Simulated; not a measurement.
AlP, 2 atoms in the cell. The structure is cubic, space group F-43m (No. 216). Conventional cell: a = 5.451 Å, b = 5.451 Å, c = 5.451 Å, α = 90.00°, β = 90.00°, γ = 90.00°. Around P (site symmetry -43m) lie 4 Al at 2.36 Å. Al (site symmetry -43m) is surrounded by 4 P at 2.36 Å. 

| Item | Value |
| --- | --- |
| Program | unnamed code |
| Task | Born charges and dielectric tensor |
| Functional | RPBE |
| Dispersion | D3(BJ)-ATM |
| Potentials or basis | built-in PAW |
| Cutoff | 420 eV (not typed: the program's choice for these potentials) |
| k mesh | 8 × 8 × 8 |
| Occupations | gaussian, width 0.01 eV |
| Spin | collinear spin, ferromagnetic start |
| Starting moments | [0.5, 0.0] μB |

Potentials or basis: built-in PAW.

The run is started by

```console
$ dft run input.yaml --threads 1 --pin off --max-ram 2560MiB --backend cpu --events-out ev --progress --plain --runs-dir out
```

Hardware: 1 thread of Arm Neoverse V1 (shared host).

Problem. How long does it take, and how much memory?

Solution. Run time: 48 s on 1 thread of Arm Neoverse V1 (shared host), peak memory 0.47 GiB. Counts: scf iterations 6, plane waves 749, k points 95, bands 9.
